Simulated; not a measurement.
# TiPd: computed properties

The calculation used DFT PBE, scalar-relativistic, plane waves, PAW.

Plane waves to 420 eV, a k mesh through Γ of 14×14×14 on the computed 2-atom cell and Gaussian smearing (0.10 eV); no spin polarisation.

The structure is relaxed at this level of theory with its symmetry kept. Whether it is the stable form of this composition wasn't checked.

```
Ti Pd
1.0
     3.17577    0.00000    0.00000
     0.00000    3.17577    0.00000
     0.00000    0.00000    3.17577
Ti Pd
1 1
Direct
  0.50000 0.50000 0.50000
  0.00000 0.00000 0.00000
```

- Space group: Pm-3m (No. 221)
- Volume per atom: 16.01 Å³
- Formation energy from the elements' standard states (uncorrected): -0.463 eV/atom
- Kohn–Sham band gap: none (metal)
- Density of states at the Fermi level: 3.27 states/eV per cell
- Löwdin character within 0.5 eV of the Fermi level: Ti 3d 75 %, Pd 4d 14 %, unprojected 9 %
- Bulk modulus: 151 GPa
- Its pressure derivative: 4.5
- Bader charges (e): Ti (1 in the cell) 1.32, Pd (1 in the cell) -1.32

Timing: 11 of the runs behind this needed 3.5 to 22 s of wall time each (median 3.9 s), on 1 to 4 threads of Arm Neoverse V1 (where recorded). Some hosts were shared with other jobs. The program was a development build.
